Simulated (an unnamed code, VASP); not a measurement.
# Two plane-wave programs on TiSe

```xyz
4
Lattice="3.5590 0.0000 0.0000 -1.7795 3.0822 0.0000 0.0000 0.0000 6.2200" Properties=species:S:1:pos:R:3 pbc="T T T"
Ti    0.0000    0.0000    0.0000
Ti    0.0000    0.0000    3.1100
Se    0.0000    2.0548    1.5550
Se    1.7795    1.0274    4.6650
```

Alike in both runs: task single point; functional PBE; k mesh 6 × 6 × 3; occupations fermi-dirac, width 0.05 eV; collinear spin.

|  | VASP | unnamed code |
| --- | --- | --- |
| version | VASP 6.6.1 | unnamed code |
| potentials or method | VASP PAW PBE potentials, release 64 (Ti_sv, Se) | PAW, plane waves, scalar-relativistic |
| plane-wave cutoff (eV) | 520 | 420 |
| valence electrons in the cell | 36 | 56 |

|  | VASP | unnamed code | unnamed code less VASP |
| --- | --- | --- | --- |
| pressure (GPa) | 4.6 | 4.5 | -0.17 |
| largest component of the traceless stress (GPa) | 6.04 | 6.06 | +0.019 |
| net moment per atom (μB) | 0.06 | 0.07 | +0.004 |
| size of the moment on the site where the two differ most (μB) | 0.10 | 0.10 | 0.000 |

Site moments also hang on the region over which each program counts them. The two sets of potentials don't hold the same shells in valence.
